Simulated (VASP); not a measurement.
# B2W: equation of state with LDA

The system is B2W.

```
W B
1.0
     2.99837    0.00000    0.00000
    -1.49919    2.59667    0.00000
     0.00000    0.00000    3.29607
W B
1 2
Cartesian
  0.0000 0.0000 0.0000
  1.4992 0.8656 1.6480
  0.0000 1.7311 1.6480
```

```
Program                : VASP 6.6.1
Task                   : equation of state
Functional             : LDA
Potentials or basis    : VASP PAW LDA potentials, release 64 (W_sv, B)
Cutoff                 : 520 eV
k mesh                 : 8 × 8 × 8
Occupations            : fermi-dirac, width 0.05 eV
Spin                   : no spin polarisation
Ladder                 : gaps
Further INCAR settings : ALGO = Fast; EDIFF = 1e-06
```

* Equilibrium volume: 8.56 Å³/atom
* Bulk modulus at fixed shape and positions: 354 GPa
* Pressure derivative of the bulk modulus: 4.0 (rough: it moves with the points fitted)

Energy against volume, from the lowest point:
| volume (Å³/atom) | energy (meV/atom) |
| --- | --- |
| 8.212 | 16.44 |
| 8.383 | 4.03 |
| 8.554 | 0.00 |
| 8.725 | 3.55 |
| 8.896 | 13.96 |

All runs of the series together: 2.3 min on 1 thread of AMD EPYC 7R43 64-Core Processor (Zen 3), with other jobs on the host.

Caveat: the cell was scaled at fixed shape and fractional positions, which overstates the stiffness of a crystal with free parameters, most of all of layers and chains. The run has no spin-orbit coupling, so splittings on W are missing.
